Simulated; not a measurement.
WS₂: pressure against volume per atom

Periodic Kohn-Sham DFT of a crystal at fixed atoms; pressure and stress are positive in compression; the energy is the free energy less that of spherical unpolarised free atoms; site moments are those in the method's own spheres, positive along +z. The results are calculated, by an electronic-structure code.

Cell of the first row (space group R3m, No. 160):
```
CELL_PARAMETERS angstrom
1.54680 0.89300 6.03750
-1.54680 0.89300 6.03750
0.00000 -1.78610 6.03750
ATOMIC_POSITIONS crystal
W 0.00000 0.00000 0.00000
S 0.75030 0.75030 0.75030
S 0.58100 0.58100 0.58100
```

Settings of every row: method all-electron PAW; functional PBE; relativity scalar; k mesh 13x13x13; filling fermi-dirac; smearing width 0.08 eV; nucleus gaussian.

Atom start moment: 0 on all atoms.

Limits: a layered crystal: even scaling strains the bonds within the layers, so this curve is stiffer than the crystal under pressure; no spin-orbit coupling on heavy atoms.

```
row  volume per atom (Å³)  pressure (GPa)
  1                16.679          17.018
  2                17.034          12.452
  3                17.389            8.34
  4                17.566            6.44
  5                17.921               ?
  6                18.099           1.302
  7                18.454          -1.702
  8                18.809          -4.406
```

Question: what pressure should row 5 give?

Worked fit of pressure. Take u = (V_r/V)^(2/3) − 1 with V_r = 17.566 Å³ an atom, which is twice the finite (Eulerian) strain; such expansions in the strain, on which the Birch-Murnaghan equation of state is built, carry the rest volume and the bulk modulus. The shown rows have u = 0.03515, 0.02071, 0.00677, 0, -0.01973, -0.03234, -0.04456. Least squares give pressure = 6.4443 + 274.821 × u + 723.81 × u² + 465 × u³ GPa; a parabola predicts inner rows, each left out in turn, worse (root mean square 0.009 against 0.0038 GPa). The rows lie off it by -0.001, 0.002, 0.002, -0.004, 0.002, 0.000, 0.000. The pressure vanishes at u = -0.0251, or V = 18.25 Å³ an atom, and there the bulk modulus at fixed shape and fractions is B = −V dP/dV = (2/3)(1 + u) dP/du = 156 GPa. Letting shape and atoms relax would as a rule lower it, by much in layered, chain or molecular crystals. The withheld row has u = -0.01325, so the fit gives 6.4443 + 274.821 × (-0.01325) + 723.81 × (-0.01325)² + 465 × (-0.01325)³ = 2.929 GPa.

The calculation gave 2.926 GPa. The fit lies 0.003 GPa (0.014 % of the column's range) above it; its largest miss of a shown row is 0.004 GPa.

Time and hardware: 8 timed runs behind this (inputs of 3 atoms) took 41 s to 2.2 min of wall time each (median 74 s), on one thread of Arm Neoverse V1 or Intel Xeon 6975P-C (Granite Rapids). Launch command: `dft run input.yaml --threads 1 --pin off --max-ram 4096MiB --backend cpu --events-out ev --progress --plain --runs-dir out`. The hosts were shared, and the program was a development build.
